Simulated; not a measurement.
The same calculation of PNO, space group Cc as a Python script and as an input file (the Python package of the program (0.2.0)).

`pno.py`:
```python
'''PNO from an input typed as a mapping.'''

import logging
import sys

import dft as az
import numpy as np

logging.basicConfig(stream=sys.stdout, format='%(levelname)s:%(name)s:%(message)s')
log = logging.getLogger('run')
log.setLevel(logging.INFO)

deck = {
    'crystal': {
        'lattice': [
            [3.278002, -3.286113, 0.0],
            [3.278002, 3.286113, 0.0],
            [-3.028552, 0.0, 3.488866],
        ],
        'atoms': [
            {'symbol': 'P', 'position': [0.73041, 0.010314, 0.000167]},
            {'symbol': 'P', 'position': [0.010314, 0.73041, 0.500167]},
            {'symbol': 'N', 'position': [0.742865, 0.382545, 0.249633]},
            {'symbol': 'N', 'position': [0.382545, 0.742865, 0.749633]},
            {'symbol': 'O', 'position': [0.88309, 0.000778, 0.7502]},
            {'symbol': 'O', 'position': [0.000778, 0.88309, 0.2502]},
        ],
    },
    'kpoints': {'mp_grid': {'grid': [4, 4, 5]}},
    'hamiltonian': {'xc': 'pbe'},
    'scf': {'occupations': {'method': 'fixed'}, 'convergence': {'dr2_threshold': 1e-08}},
    'basis': {'ecutwfc': '38 Ry'},
    'output': {'stress': True, 'eigenvalues': True},
    'accuracy': 'low',
}

result = az.Session.from_dict(deck).plan(threads=1).execute()
summary = result.report

energy = summary['free_energy_ev']
log.info('PNO: {:.6f} eV = {:.6f} Ry = {:.6f} Ha'.format(energy, energy / 13.605693, energy / 27.211386))
log.info('Fermi level {:.4f} eV, {} k-points, {} symmetry operations'.format(summary['fermi_energy_ev'], summary['n_kpoints'], summary['n_symmetry_ops']))

# pressure is a third of the trace
stress = np.array(summary['stress_gpa'])
log.info(f'pressure {np.trace(stress) / 3:.3f} GPa')
print(np.round(stress, 3) + 0.0)

print('doubts on the final state:', summary['published_state_doubts'] or 'none')
print('warnings:', sorted({n['data']['kind'] for n in result.notices if n['data'].get('severity') in ('warning', 'doubt')}) or 'none')
```

Running `python pno.py` prints:
```text
DeckWarning: output.stress: scf.convergence.dr2_threshold = 1e-8 eV is looser than the 6e-10 eV advised for a printed stress (1e-10 eV for each atom of the cell: 6). What an SCF threshold leaves in a [...]
INFO:run:PNO: -3415.845209 eV = -251.059994 Ry = -125.529997 Ha
INFO:run:Fermi level 4.2790 eV, 27 k-points, 2 symmetry operations
INFO:run:pressure 7.787 GPa
[[8.033 0.    0.783]
 [0.    7.839 0.   ]
 [0.783 0.    7.489]]
doubts on the final state: none
warnings: none
```
(Warnings from the package without file and line, shortened, repeats left out.)

`input.yaml`:
```yaml
crystal:
  lattice:
    - [3.278002, -3.286113, 0.0]
    - [3.278002, 3.286113, 0.0]
    - [-3.028552, 0.0, 3.488866]
  atoms:
    - { symbol: P, position: [0.73041, 0.010314, 0.000167] }
    - { symbol: P, position: [0.010314, 0.73041, 0.500167] }
    - { symbol: "N", position: [0.742865, 0.382545, 0.249633] }
    - { symbol: "N", position: [0.382545, 0.742865, 0.749633] }
    - { symbol: O, position: [0.88309, 0.000778, 0.7502] }
    - { symbol: O, position: [0.000778, 0.88309, 0.2502] }
kpoints:
  mp_grid:
    grid: [4, 4, 5]
hamiltonian:
  xc: pbe
scf:
  occupations:
    method: fixed
  convergence:
    dr2_threshold: 1.0e-08
basis:
  ecutwfc: "38 Ry"
output:
  stress: true
  eigenvalues: true
accuracy: low
```

What to keep in mind:
- These settings explore the input space; cutoff and mesh may be short of convergence.
- The Fermi level of a run with fixed occupations marks the highest occupied state on its mesh, not mid-gap.
- An absolute Fermi energy rests on an arbitrary zero of the periodic potential and has no direct meaning.
- Pressure is positive in compression.
- At these settings the cell as given stands under about 8 GPa, so it isn't at this functional's equilibrium volume.
- This cell is a computed structure, which may not be the phase found in nature.
- Timing: 3.7 s on 1 thread of Intel(R) Xeon(R) 6975P-C (Granite Rapids), on a shared host, peak memory 0.4 GiB.

(Lines on the test bed's own set-up are left out of the output.)
